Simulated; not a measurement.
Computed with DFT PBE, scalar-relativistic, plane waves, PAW. All cells share a 420 eV cutoff and Γ-centred k meshes spaced at most about 0.3 Å⁻¹ (about 0.25 or finer for metals, 2π included). No spin polarisation.

Temperature and zero-point effects are left out.

Task: Order these relaxed structures of Bi2Te2O by energy, lowest first, with the energy over the lowest of them.
A.

```cif
data_structure
_symmetry_space_group_name_H-M 'P-3m1'
_symmetry_Int_Tables_number 164
_cell_length_a 4.0720
_cell_length_b 4.0720
_cell_length_c 9.6954
_cell_angle_alpha 90.000
_cell_angle_beta 90.000
_cell_angle_gamma 120.000
_cell_volume 139.22
loop_
_atom_site_label
_atom_site_type_symbol
_atom_site_symmetry_multiplicity
_atom_site_Wyckoff_symbol
_atom_site_fract_x
_atom_site_fract_y
_atom_site_fract_z
_atom_site_occupancy
Bi1 Bi 2 d 0.33333 0.66667 0.66639 1
Te1 Te 2 d 0.33333 0.66667 0.14313 1
O1 O 1 a 0.00000 0.00000 0.00000 1
```

B.

```cif
data_structure
_symmetry_space_group_name_H-M 'P-4m2'
_symmetry_Int_Tables_number 115
_cell_length_a 5.8493
_cell_length_b 5.8493
_cell_length_c 4.3350
_cell_angle_alpha 90.000
_cell_angle_beta 90.000
_cell_angle_gamma 90.000
_cell_volume 148.32
loop_
_atom_site_label
_atom_site_type_symbol
_atom_site_symmetry_multiplicity
_atom_site_Wyckoff_symbol
_atom_site_fract_x
_atom_site_fract_y
_atom_site_fract_z
_atom_site_occupancy
Bi1 Bi 2 g 0.00000 0.50000 0.23278 1
Te1 Te 1 d 0.00000 0.00000 0.50000 1
Te2 Te 1 b 0.50000 0.50000 0.00000 1
O1 O 1 a 0.00000 0.00000 0.00000 1
```

C.

```cif
data_structure
_symmetry_space_group_name_H-M 'P6/mmm'
_symmetry_Int_Tables_number 191
_cell_length_a 5.1754
_cell_length_b 5.1754
_cell_length_c 6.5334
_cell_angle_alpha 90.000
_cell_angle_beta 90.000
_cell_angle_gamma 120.000
_cell_volume 151.55
loop_
_atom_site_label
_atom_site_type_symbol
_atom_site_symmetry_multiplicity
_atom_site_Wyckoff_symbol
_atom_site_fract_x
_atom_site_fract_y
_atom_site_fract_z
_atom_site_occupancy
Bi1 Bi 2 d 0.33333 0.66667 0.50000 1
Te1 Te 2 c 0.33333 0.66667 0.00000 1
O1 O 1 a 0.00000 0.00000 0.00000 1
```

D.

```cif
data_structure
_symmetry_space_group_name_H-M 'P4/mbm'
_symmetry_Int_Tables_number 127
_cell_length_a 6.6352
_cell_length_b 6.6352
_cell_length_c 6.4157
_cell_angle_alpha 90.000
_cell_angle_beta 90.000
_cell_angle_gamma 90.000
_cell_volume 282.46
loop_
_atom_site_label
_atom_site_type_symbol
_atom_site_symmetry_multiplicity
_atom_site_Wyckoff_symbol
_atom_site_fract_x
_atom_site_fract_y
_atom_site_fract_z
_atom_site_occupancy
Bi1 Bi 4 g 0.31446 0.81446 0.00000 1
Te1 Te 4 h 0.65534 0.15534 0.50000 1
O1 O 2 a 0.50000 0.50000 0.00000 1
```

Result: D (0 meV/atom), B (140 meV/atom), A (203 meV/atom), C (515 meV/atom). Forms: D P4/mbm; B P-4m2; A P-3m1; C P6/mmm. Counting O or Te atoms around Bi (for each partner element, those within 1.25 times its shortest distance or 1.15 times the sum of covalent radii, where it is the nearest in units of that sum or under 1.3): D has Bi 4; B has Bi 4; A has Bi 3; C has Bi 2. D holds Te–Te pairs (shortest 2.92 Å); C holds Te–Te nets (shortest 2.99 Å) (bonds between like non-metal atoms; other contacts aren't counted). All come from invented guesses. The lowest form computed isn't among them: it has space group P4/nmm (No. 129), 29.3 Å³/atom, is reached from a Materials Project cell and lies 269 meV/atom below the best shown.

Weakly bound directions are ill-defined at this level, which has no dispersion term (P-3m1), and this can change margins and order among such cells. Spin–orbit coupling, which can matter for Bi and Te, is left out. Cells relaxed within their symmetry can be saddle points. Some types were kept out of the candidates beforehand, so the set may lack a known form.
